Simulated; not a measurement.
## CaMg under changes of volume

One of the cells (32.745 Å³/atom); the others are scaled copies at fixed shape and fractional positions:

```xyz
2
Lattice="1.8287 1.0558 5.6529 -1.8287 1.0558 5.6529 0.0000 -2.1117 5.6529" Properties=species:S:1:pos:R:3 pbc="T T T"
Ca    0.0000    0.0000    0.0000
Mg    0.0000    0.0000    8.4793
```

The cell comes from a database or a generator and needn't be the stable form of this composition.

| Item | Value |
| --- | --- |
| Program | unnamed code |
| Functional | PBE |
| Potentials or basis | built-in PAW |
| Cutoff | 420 eV (not typed: the program's choice for these potentials) |
| k mesh | 9 × 9 × 9 |
| Occupations | fermi-dirac, width 0.05 eV |
| Spin | no spin polarisation |

```tsv
volume (Å³/atom)	energy over the lowest point (meV/atom)	pressure (GPa)
30.780	9.36	1.5
31.435	?	?
32.090	1.13	0.5
32.745	0.00	0.0
33.399	0.65	-0.4
34.054	2.92	-0.8
34.709	6.68	-1.1
```

What does the run at 31.435 Å³/atom give?

Energy over the lowest point 4.19 meV/atom; pressure 1.0 GPa.

Worked out: A Birch-Murnaghan fit of order 3 (a polynomial in V^(-2/3)) to the other rows has its minimum at 32.82 Å³/atom with B0 = V·E''(V) = 21 GPa and B' = 3.4 at fixed shape and positions, which overstates the stiffness. It gives 4.19 meV/atom at 31.435 Å³/atom, against the run's 4.19, and -dE/dV = 1.0 GPa, against 1.0.

Energies are extrapolated to zero smearing.

Timing: 7 timed runs behind this (PBE single point; inputs of 2 atoms) took 1.4 to 1.9 s of wall time each (median 1.5 s), on 2 threads of AMD EPYC 7B13 (Zen 3). Launch command: `dft run input.yaml --threads 2 --pin off --max-ram 5120MiB --backend cpu --events-out ev --progress --plain --runs-dir out`. The hosts were shared with other jobs. The program was a development build.
